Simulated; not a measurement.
Input of a run:

Contents of input.yaml:

```yaml
crystal:
  lattice:
    - [2.3988000139, 1.3849478338, 4.4627087]
    - [-2.3988000139, 1.3849478338, 4.4627087]
    - [0.0, -2.7698956675, 4.4627087]
  atoms:
    - { symbol: Al, position: [0.69319815, 0.69319815, 0.69319815] }
    - { symbol: Al, position: [0.30680185, 0.30680185, 0.30680185] }
    - { symbol: Al, position: [0.5, 0.5, 0.5] }
    - { symbol: Al, position: [0.0, 0.0, 0.0] }
    - { symbol: O, position: [0.10797252, 0.39603771, 0.72036147] }
    - { symbol: O, position: [0.27963853, 0.89202748, 0.60396229] }
    - { symbol: O, position: [0.60396229, 0.27963853, 0.89202748] }
    - { symbol: O, position: [0.39603771, 0.72036147, 0.10797252] }
    - { symbol: O, position: [0.72036147, 0.10797252, 0.39603771] }
    - { symbol: O, position: [0.89202748, 0.60396229, 0.27963853] }
hamiltonian:
  xc: pbe
  pseudopotentials: { kind: paw }
kpoints:
  mp_grid: { grid: [5, 5, 5] }
scf:
  occupations: { method: fermi_dirac, width: 0.05 }
output:
  forces: true
  stress: true
  eigenvalues: true
relax:
  f_tol: 0.01
  max_steps: 40
  cell: { stress_tol: 0.05, p_target: 5.0 }
```

Potentials or basis: built-in PAW.

Command:

```bash
$ dft run input.yaml --threads 4 --pin off --max-ram 11264MiB --backend cpu --events-out ev --progress --plain --runs-dir out
```

Question: Predict the relaxed volume.

Answer: 8.98 Å³/atom.

Question: Predict the space group after relaxing (to 0.05 Å).

Answer: R-3 (No. 148).

Question: Estimate the relaxed cell.

Answer: a = 5.266 Å, b = 5.266 Å, c = 5.266 Å, α = 54.42°, β = 54.42°, γ = 54.42°.

Step by step:
```tsv
step	energy change (eV)	largest force (eV/Å)	volume (Å³)
1	0.0000	0.2489	88.96
2	-0.0185	0.1035	89.28
3	-0.0358	0.0753	89.79
4	-0.0337	0.0089	89.69
5	-0.0359	0.0044	89.77
6	-0.0358	0.0005	89.76
7	-0.0404	0.0007	89.76
8	-0.0414	0.0011	89.80
9	-0.0414	0.0011	89.80
```

Caveat: odd divisions of the mesh miss points on the zone boundary, where band edges often lie, so the gap on the mesh can be too wide; the plane-wave basis is chosen anew once the cell has moved, so the energies of steps on either side of that aren't comparable; the pressure holds a Pulay correction of +0.8 GPa for the finite cutoff.

Run time: a run of the PBE cell relaxation behind this (10 atoms in its input) took 5.2 s (wall time) on 4 threads of Intel Xeon 6975P-C (Granite Rapids), with a peak memory of 0.46 GiB. The host was shared with other jobs. The program was a development build.
